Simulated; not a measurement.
YbAl3:

```
CELL_PARAMETERS angstrom
4.29210 0.00000 0.00000
0.00000 4.29210 0.00000
0.00000 0.00000 4.29210
ATOMIC_POSITIONS crystal
Yb 0.00000 0.00000 0.00000
Al 0.50000 0.00000 0.50000
Al 0.50000 0.50000 0.00000
Al 0.00000 0.50000 0.50000
```

The cell comes from a database or a generator and needn't be the stable form of this composition.

| Item | Value |
| --- | --- |
| Program | unnamed code |
| Task | relaxation of cell and atoms |
| Functional | PBE |
| Dispersion | D4 |
| Potentials or basis | built-in PAW |
| Cutoff | 420 eV (not typed: the program's choice for these potentials) |
| k mesh | 6 × 6 × 6 |
| Occupations | fermi-dirac, width 0.05 eV |
| Spin | collinear spin, ferromagnetic start |
| Starting moments | [1.0, 0.0, 0.0, 0.0] μB |

At the start: volume 19.77 Å³/atom.

Question: How do energy, volume and symmetry change on relaxing?

Answer: It ends after 7 steps and the volume is 18.19 Å³/atom (-8.0 %); space group Pm-3m (No. 221, to 0.05 Å); moment 0.00 μB per cell.

Step by step:
| step | energy change (eV) | largest force (eV/Å) | volume (Å³) |
| --- | --- | --- | --- |
| 1 | 0.0000 | 0.0000 | 79.07 |
| 2 | -0.0833 | 0.0000 | 69.82 |
| 3 | -0.1125 | 0.0000 | 73.20 |
| 4 | -0.1132 | 0.0000 | 72.81 |
| 5 | -0.1120 | 0.0000 | 72.81 |
| 6 | -0.1121 | 0.0000 | 72.76 |
| 7 | -0.1120 | 0.0000 | 72.76 |

Final structure:
```cif
data_structure
_symmetry_space_group_name_H-M 'P 1'
_symmetry_Int_Tables_number 1
_cell_length_a 4.1747
_cell_length_b 4.1747
_cell_length_c 4.1747
_cell_angle_alpha 90.000
_cell_angle_beta 90.000
_cell_angle_gamma 90.000
_cell_volume 72.76
loop_
_atom_site_label
_atom_site_type_symbol
_atom_site_fract_x
_atom_site_fract_y
_atom_site_fract_z
_atom_site_occupancy
Yb1 Yb 0.00000 0.00000 0.00000 1
Al1 Al 0.50000 0.00000 0.50000 1
Al2 Al 0.50000 0.50000 0.00000 1
Al3 Al 0.00000 0.50000 0.50000 1
```

Caveat: the plane-wave basis is chosen anew once the cell has moved, so the energies of steps on either side of that aren't comparable; without U or exact exchange the f levels are misplaced, which can shift volumes; pairwise dispersion overbinds metals, which lowers pressure and volume; the starting moments weren't kept.

Cost: the PBE+D4 cell relaxation behind this (4 atoms in its input) took 6.8 s of wall time on 2 threads of AMD EPYC 9R45 (Zen 5), with a peak memory of 0.46 GiB. Command: `dft run input.yaml --threads 2 --pin off --max-ram 5632MiB --backend cpu --events-out ev --progress --plain --runs-dir out`. The host was shared with other jobs. The program was a development build.
